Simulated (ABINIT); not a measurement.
# SiO2: single point with PBE

SiO2:

```
CELL_PARAMETERS angstrom
5.06052 0.00000 0.00000
-2.53026 4.38254 0.00000
0.00000 0.00000 5.54135
ATOMIC_POSITIONS crystal
Si 0.50288 0.99675 0.99721
Si 0.50824 0.50280 0.66394
Si 0.00324 0.50177 0.33642
O 0.20755 0.77955 0.17453
O 0.20682 0.41507 0.50556
O 0.41730 0.21100 0.82770
O 0.80260 0.21799 0.15824
O 0.77796 0.59101 0.49798
O 0.58761 0.79657 0.82894
```

The cell comes from a database or a generator and needn't be the stable form of this composition.

The cell isn't the ideal one: atoms moved at random, drawn with an rms of 0.05 Å.

| Item | Value |
| --- | --- |
| Program | ABINIT 10.8.3 (patched build) |
| Task | single point |
| Functional | PBE |
| Potentials or basis | JTH PAW PBE v2.0 |
| Cutoff | 626 eV |
| k mesh | 6 × 6 × 5 |
| Occupations | fermi-dirac, width 0.05 eV |
| Spin | no spin polarisation |
| Fine-grid cutoff | 1224.51 eV |

| Property | Result |
| --- | --- |
| Pressure | 4.0 GPa |
| Largest force | 5.343 eV/Å |
| Band gap on the k mesh | 5.62 eV, indirect (least direct gap 5.83 eV) |

Forces on the atoms (eV/Å):
```
Si  -1.065  0.756  0.723
Si  -3.050 -0.573  1.723
Si  -1.193 -1.365  1.405
O    1.155  3.027 -2.127
O   -0.627 -0.108 -0.014
O    0.690 -1.311  1.215
O   -0.523 -0.647  0.076
O    4.386  0.428 -3.020
O    0.226 -0.206  0.019
```

Stress tensor (GPa, compression positive):
```
 2.86  1.58 -2.72
 1.58  4.76 -2.21
-2.72 -2.21  4.37
```

Levels at points of the mesh, in eV from the valence-band top:
```csv
k point,band 21,band 22,band 23,band 24,band 25,band 26,band 27,band 28
"(0.00, 0.00, 0.00)",-0.97,-0.48,-0.46,-0.20,5.62,8.82,8.88,9.18
"(0.50, 0.00, 0.00)",-1.18,-0.93,-0.38,-0.02,7.65,8.43,9.59,9.65
"(0.00, 0.50, 0.00)",-1.09,-0.95,-0.39,-0.04,7.60,8.37,9.32,9.76
"(0.50, 0.50, 0.00)",-1.12,-1.01,-0.36,0.00,7.70,8.62,9.32,9.40
```

It took 15 min on 1 thread of Intel(R) Xeon(R) Platinum 8259CL CPU @ 2.50GHz (Skylake/Cascade Lake) (shared host), peak memory 0.39 GiB.

Caveat: an odd mesh through Γ misses points on the zone boundary, where band edges often lie; the atomic spheres overlap.
